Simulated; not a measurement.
# Density of states of CaTl

```cif
data_structure
_symmetry_space_group_name_H-M 'P 1'
_symmetry_Int_Tables_number 1
_cell_length_a 3.8470
_cell_length_b 3.8470
_cell_length_c 3.8470
_cell_angle_alpha 90.000
_cell_angle_beta 90.000
_cell_angle_gamma 90.000
_cell_volume 56.93
loop_
_atom_site_label
_atom_site_type_symbol
_atom_site_fract_x
_atom_site_fract_y
_atom_site_fract_z
_atom_site_occupancy
Ca1 Ca 0.00000 0.00000 0.00000 1
Tl1 Tl 0.50000 0.50000 0.50000 1
```

The runs use the primitive cell with vectors (3.847, 0.000, 0.000), (0.000, 3.847, 0.000), (0.000, 0.000, 3.847) Å, to which the k mesh refers.

The cell is COD entry 9008809, as deposited and not checked against the literature; nothing was relaxed.

No spin–orbit coupling, which matters for the heavy atoms here.

All numbers below come from DFT, PBE, all-electron LAPW, scalar-relativistic.

Settings: a Γ-centred 10×10×10 k mesh, Fermi–Dirac smearing of 0.03 eV, basis error target 1 meV/atom, no spin polarisation.

(1) Where is the centre of the filled Tl 5d states between -14 eV and the top of the filled states?

(2) Tabulate the density of states.

Results:

(1) -11.41 eV from the Fermi level.

(2) States per eV and cell, averaged over 0.6 eV, from -11.8 to 1.8 eV, with energies (bin centres) from the Fermi level; empty bins are left out. The partial columns, the largest 3 alone, are projections on Löwdin-orthogonalised atomic shells (those that the program's projection atoms carry: the occupied ones and, for some elements, an empty d or f shell; other empty shells have no column), summed over atoms of an element. Weights on diffuse s and p shells depend on that basis and aren't pure angular character.
| E (eV) | total | Tl 5d | Tl 6p | Tl 6s |
| --- | --- | --- | --- | --- |
| -11.6 | 15.33 | 15.26 | 0.02 | 0.01 |
| -11.0 | 1.34 | 1.34 | 0.00 | 0.00 |
| -8.0 | 0.23 | 0.00 | 0.02 | 0.12 |
| -7.4 | 0.48 | 0.00 | 0.06 | 0.30 |
| -6.8 | 0.95 | 0.01 | 0.11 | 0.73 |
| -6.2 | 1.04 | 0.01 | 0.12 | 0.86 |
| -5.6 | 0.47 | 0.00 | 0.06 | 0.40 |
| -5.0 | 0.14 | 0.00 | 0.02 | 0.12 |
| -4.4 | 0.02 | 0.00 | 0.00 | 0.02 |
| -3.2 | 0.10 | 0.00 | 0.07 | 0.00 |
| -2.6 | 0.43 | 0.00 | 0.31 | 0.02 |
| -2.0 | 0.82 | 0.00 | 0.61 | 0.05 |
| -1.4 | 1.63 | 0.01 | 1.31 | 0.09 |
| -0.8 | 1.20 | 0.00 | 0.97 | 0.06 |
| -0.2 | 1.00 | 0.00 | 0.77 | 0.06 |
| 0.4 | 1.04 | 0.00 | 0.71 | 0.06 |
| 1.0 | 1.19 | 0.00 | 0.59 | 0.06 |
| 1.6 | 2.68 | 0.01 | 0.83 | 0.08 |

Time and hardware: the run behind this (2 atoms in its input) took 19 s of wall time on one thread (processor not recorded). The command was `dft run input.yaml --threads 1 --pin off --max-ram 2048MiB --backend cpu --events-out ev --progress --plain --runs-dir out`. The program was a development build.
